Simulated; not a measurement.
# HfH₂: strain energy, fitted

HfH₂, I4/mmm, a = 3.491 Å, c = 4.308 Å. The structure is a COD entry; whether it is the stable form wasn't checked. The program: PBE, PAW, 420 eV, Γ-centred 10×10×8 mesh on 6 atoms, Gaussian smearing 0.10 eV; no spin polarisation. Series: biaxial strain in the a-b plane, c and atoms relaxed; x is the strain in per cent. y is the free energy over the unstrained cell, V0 = 8.752 Å³/atom.

| x (%) | y (meV/atom) |
| --- | --- |
| -3.0 | 8.36 |
| -2.0 | 4.71 |
| -1.0 | 1.63 |
| 0.0 | 0.00 |
| 1.0 | ? |
| 2.0 | 3.79 |
| 3.0 | 9.23 |

Fit y = c2 x² + c3 x³ to the other rows, turn c2 into a modulus, and predict the missing energy.

Least squares on the rows shown. y = 0.9946 x² + 0.009763 x³. In eV per unit strain² c2 is 9.946; M is the biaxial modulus (E = M V0 ε²): 9.946 × 160.2 / (8.752) = 182 GPa. With a term in x⁴ added, the coefficient of x² becomes 1.176, 18 % more, which shows how far this figure hangs on the form. At x = 1.0 the fit asked for gives 1.00 meV/atom. The run gave 0.70 meV/atom, so the fit is 0.30 meV/atom too high, within the rms miss on the fitted rows (0.50 meV/atom): the form describes this series only roughly.

Spin–orbit coupling is left out, which can shift energies with elements as heavy as these.

Wall time of the runs with 6 atoms in the input, where recorded: PBE single point, 9.5 s; PBE cell relaxation (6 runs), 45 to 78 s each. They ran on one thread (processor not recorded). The times give a sense of scale, and aren't a controlled comparison. The program was a development build.
